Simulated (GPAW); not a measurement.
The system is PdAu3.

```
Au Pd
1.0
     4.07108    0.00000    0.00000
     0.00000    4.07108    0.00000
     0.00000    0.00000    4.07108
Au Pd
3 1
Direct
  0.50000 0.50000 0.00000
  0.50000 0.00000 0.50000
  0.00000 0.50000 0.50000
  0.00000 0.00000 0.00000
```

The cell comes from a database or a generator and needn't be the stable form of this composition.

Base run:

```yaml
Program: GPAW 26.7.0
Functional: PBEsol
Potentials_or_basis: PAW data sets generated in the run's folder for this functional
Cutoff: 600 eV
Basis: pw
k_mesh: 7 × 7 × 7
Occupations: fermi-dirac, width 0.05 eV
Spin: no spin polarisation
```

Its results: pressure -2.9 GPa.

Problem. The run is repeated on the same cell with these changes: functional from PBEsol to LDA; potentials or basis from PAW data sets generated in the run's folder for this functional to the program's PAW data sets (release 1.2.1) made for this functional. What comes out?

Solution. Pressure -7.4 GPa.

Caveats: with these Cu and Au data sets, volumes or pressures lay over 1.5 % or 2 GPa off other programs in two to four cells of ten.

Not every run made on this cell is shown here.

Wall time of the runs with 4 atoms in the input: PBEsol single point, 51 s on one thread of Arm Neoverse V1; LDA band structure, 2.6 min on one thread of Arm Neoverse V2. Each time covers all that its run computed. The hosts were shared with other jobs, which can slow a run.
